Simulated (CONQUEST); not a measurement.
Runs of CONQUEST 1.3 on SiC (Moissanite 3C). The structure is cubic, space group F-43m (No. 216). The conventional cell has a = 4.358 Å, b = 4.358 Å, c = 4.358 Å, α = 90.00°, β = 90.00°, γ = 90.00°. Around Si (site symmetry -43m) lie 4 C at 1.89 Å. C (site symmetry -43m) is surrounded by 4 Si at 1.89 Å. 

| potentials or basis | cell | k mesh | gap on the mesh (eV) | pressure (GPa) | largest force (eV/Å) |
| --- | --- | --- | --- | --- | --- |
| PseudoDojo NC PBE, SZP, grid cutoff 120 Ha | as given | 5 × 5 × 4 | 1.47 | 12.4 | - |
| PseudoDojo NC PBE, SZP, grid cutoff 120 Ha | atoms moved at random, drawn with an rms of 0.05 Å | 9 × 9 × 6 | 1.13 | 13.2 | 1.66 |
| PseudoDojo NC PBE, SZP, grid cutoff 120 Ha | as given | 11 × 11 × 8 | 1.47 | 12.4 | - |
| PseudoDojo NC PBE, DZP, grid cutoff 120 Ha | as given | 9 × 9 × 6 | (a) | 5.8 | - |
| PseudoDojo NC PBE, SZP, grid cutoff 120 Ha | as given | 9 × 9 × 6 | 1.47 | 12.4 | - |
| PseudoDojo NC PBE, DZP, grid cutoff 120 Ha | atoms moved at random, drawn with an rms of 0.05 Å | 9 × 9 × 6 | 0.99 | 6.6 | 1.52 |
| PseudoDojo NC PBE, DZ, grid cutoff 120 Ha | as given | 9 × 9 × 6 | 1.65 | 20.2 | - |
| PseudoDojo NC PBE, SZP, grid cutoff 120 Ha | as given | 6 × 6 × 5 | 1.47 | 12.4 | - |
| PseudoDojo NC PBE, SZ, grid cutoff 120 Ha | atoms moved at random, drawn with an rms of 0.05 Å | 9 × 9 × 6 | 3.50 | 27.6 | 1.98 |
| PseudoDojo NC PBE, DZ, grid cutoff 120 Ha | atoms moved at random, drawn with an rms of 0.05 Å | 9 × 9 × 6 | 1.31 | 21.2 | 1.74 |
| PseudoDojo NC PBE, SZP, grid cutoff 120 Ha | as given | 7 × 7 × 5 | 1.47 | 12.4 | - |

Alike in all rows: task single point; level PBE; no spin polarisation; smearing fermi-dirac 0.05 eV.

Task: Estimate the missing entries.

Result: (a) 1.32.

Caveats: an odd mesh through Γ misses points on the zone boundary, where band edges often lie; the basis of atomic orbitals isn't converged, which shifts pressures, moduli and gaps; the atomic basis is small (some runs); the run breaks the cell's symmetry a little (some runs); the box holds several primitive cells, so bands are folded and the points are those of the box's own zone (some runs); so large a pressure means that the cell lies far from this level's equilibrium, or that cutoff or potentials fall short (some runs).

Cost: 11 timed runs behind this (PBE single point) took 7 to 49 s of wall time each (median 20 s), on one thread of AMD EPYC 9R45 (Zen 5). Launch command of the longest: `Conquest`. The hosts were shared with other jobs.
